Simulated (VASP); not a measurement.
Set up this calculation in VASP 6.6.1, as the native input.

```yaml
Task: dielectric tensor
Functional: PBE
Potentials_or_basis: VASP PAW PBE potentials, release 64 (Al, O)
Cutoff: 520 eV
k_mesh: 5 × 5 × 5
Occupations: gaussian, width 0.02 eV
Spin: no spin polarisation
Further_INCAR_settings: ALGO = Normal; EDIFF = 1e-08
```

The structure of Al2O3 lies in POSCAR:

```
Al2O3
1.0
    2.3988000139      1.3849478338      4.4627087000
   -2.3988000139      1.3849478338      4.4627087000
    0.0000000000     -2.7698956675      4.4627087000
Al O
4 6
Direct
    0.6931981500      0.6931981500      0.6931981500
    0.3068018500      0.3068018500      0.3068018500
    0.5000000000      0.5000000000      0.5000000000
    0.0000000000      0.0000000000      0.0000000000
    0.1079725200      0.3960377100      0.7203614700
    0.2796385300      0.8920274800      0.6039622900
    0.6039622900      0.2796385300      0.8920274800
    0.3960377100      0.7203614700      0.1079725200
    0.7203614700      0.1079725200      0.3960377100
    0.8920274800      0.6039622900      0.2796385300
```

Measurements of this composition are mostly on another form, of space group No. 167.

The input as run:

INCAR

```
ALGO = Normal ; EDIFF = 1E-8
ENCUT = 520 ; GGA = PE
ISIF = 2 ; ISMEAR = 0
LASPH = T ; LCHARG = F
LEPSILON = T ; LREAL = F
LWAVE = F ; NELM = 80
PREC = Accurate ; SIGMA = 0.02
```

KPOINTS

```
k-points
0
Gamma
  5 5 5
```

Potentials or basis: VASP PAW PBE potentials, release 64 (Al, O).

The run is started by

```console
$ cat potpaw_PBE.64/Al/POTCAR potpaw_PBE.64/O/POTCAR > POTCAR
$ mpirun -np 1 vasp_std > vasp.out
```

It gave:

| Item | Value |
| --- | --- |
| Band gap on the k mesh | 6.07 eV, indirect (least direct gap 6.09 eV) |
| Electronic dielectric tensor (diagonal) | 3.16, 3.16, 3.02 |
| Born charges (mean of the diagonal) | Al +2.76, +3.06, +2.86; O -1.91 e |

Caveat: an odd mesh through Γ misses points on the zone boundary, where band edges often lie.

Run time: 20 min on 1 thread of Intel(R) Xeon(R) Platinum 8259CL CPU @ 2.50GHz (Skylake/Cascade Lake) (shared host), peak memory 0.51 GiB.
